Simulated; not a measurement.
# CsGeBr$_{3}$: two-dimensional strain map

Computed with DFT PBE, scalar-relativistic, plane waves, PAW. The runs took a 420 eV cutoff, a Γ-centred 6×6×6 mesh and Gaussian smearing (0.05 eV). Spin–orbit coupling is left out, which matters for the heavy elements here. No spin polarisation. Energies are free energies at this smearing, counted from the undisturbed cell; pressure is positive in compression.

The starting cell (as given, not relaxed at this level; it stands at 1.0 GPa, and it needn't be the usual structure):

```
Cs Ge Br
1.0
     5.53333    0.00000    0.00000
     0.00000    5.53333    0.00000
     0.00000    0.00000    5.53333
Cs Ge Br
1 1 3
Direct
  0.00000 0.00000 0.00000
  0.50000 0.50000 0.50000
  0.50000 0.50000 0.00000
  0.50000 0.00000 0.50000
  0.00000 0.50000 0.50000
```

The cell is strained by p along both x and y and by q along z, fractional coordinates fixed. Points are written (p, q).

Energy above the undisturbed cell in meV/atom (a dash: not computed):

```csv
p \ q,-0.080,0.000,0.080
-0.080,264.9,156.7,137.5
0.000,68.5,0.0,11.7
0.080,73.5,35.8,–
```

Pressure in GPa:

```
 p \ q  -0.080  0.000  0.080
-0.080    12.6    8.0    5.3
 0.000     4.1    1.0   -0.5
 0.080     0.5   -1.8      –
```

Gap on the k-mesh in eV:

```
 p \ q  -0.080  0.000  0.080
-0.080    0.00   0.12   0.00
 0.000    0.00   0.57   0.57
 0.080    0.20   0.99      –
```

Where the gap reads zero the k-mesh, chosen for the insulator, is on the coarse side.

Symmetry holds off the tilts and polar distortions that many cubic perovskites undergo.

Time and hardware: 8 of the runs behind this (PBE single point; inputs of 5 atoms) took 4.6 to 12 s of wall time each (median 10 s), on one thread (processor not recorded). The program was a development build.
